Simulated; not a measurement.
## Ti3Sn at several levels of theory

One geometry, relaxed with PBE, and single points on it; plane waves with PAW potentials, scalar-relativistic unless the row names spin-orbit coupling. No spin polarisation. Meshes are on the primitive cell of 8 atoms. Gaps are the least over mesh and band path; pressure is positive in compression. Smearing is Gaussian, 0.10 eV.

```cif
data_structure
_symmetry_space_group_name_H-M 'P 1'
_symmetry_Int_Tables_number 1
_cell_length_a 5.9170
_cell_length_b 5.9170
_cell_length_c 4.7598
_cell_angle_alpha 90.000
_cell_angle_beta 90.000
_cell_angle_gamma 120.000
_cell_volume 144.32
loop_
_atom_site_label
_atom_site_type_symbol
_atom_site_fract_x
_atom_site_fract_y
_atom_site_fract_z
_atom_site_occupancy
Ti1 Ti 0.16395 0.32790 0.75000 1
Ti2 Ti 0.67210 0.83605 0.75000 1
Ti3 Ti 0.16395 0.83605 0.75000 1
Ti4 Ti 0.83605 0.67210 0.25000 1
Ti5 Ti 0.32790 0.16395 0.25000 1
Ti6 Ti 0.83605 0.16395 0.25000 1
Sn1 Sn 0.66667 0.33333 0.75000 1
Sn2 Sn 0.33333 0.66667 0.25000 1
```

```json
{"level": "PBE", "cutoff (eV)": "420", "k mesh": "6×6×8", "gap (eV)": "0", "pressure (GPa)": "0.0", "rough cost with bands (core-min)": "2"}
{"level": "r2SCAN", "cutoff (eV)": "500", "k mesh": "6×6×8", "gap (eV)": "0", "pressure (GPa)": "-1.4", "rough cost with bands (core-min)": "2.9"}
{"level": "PBE with spin-orbit coupling", "cutoff (eV)": "420", "k mesh": "6×6×8", "gap (eV)": "0", "pressure (GPa)": "0.0", "rough cost with bands (core-min)": "8"}
{"level": "PBEsol", "cutoff (eV)": "420", "k mesh": "6×6×8", "gap (eV)": "0", "pressure (GPa)": "-4.5", "rough cost with bands (core-min)": "1.9"}
```

Hardware used for the timed runs behind this: 2 threads of Arm Neoverse V2. The hosts were shared with other jobs. The program was a development build.
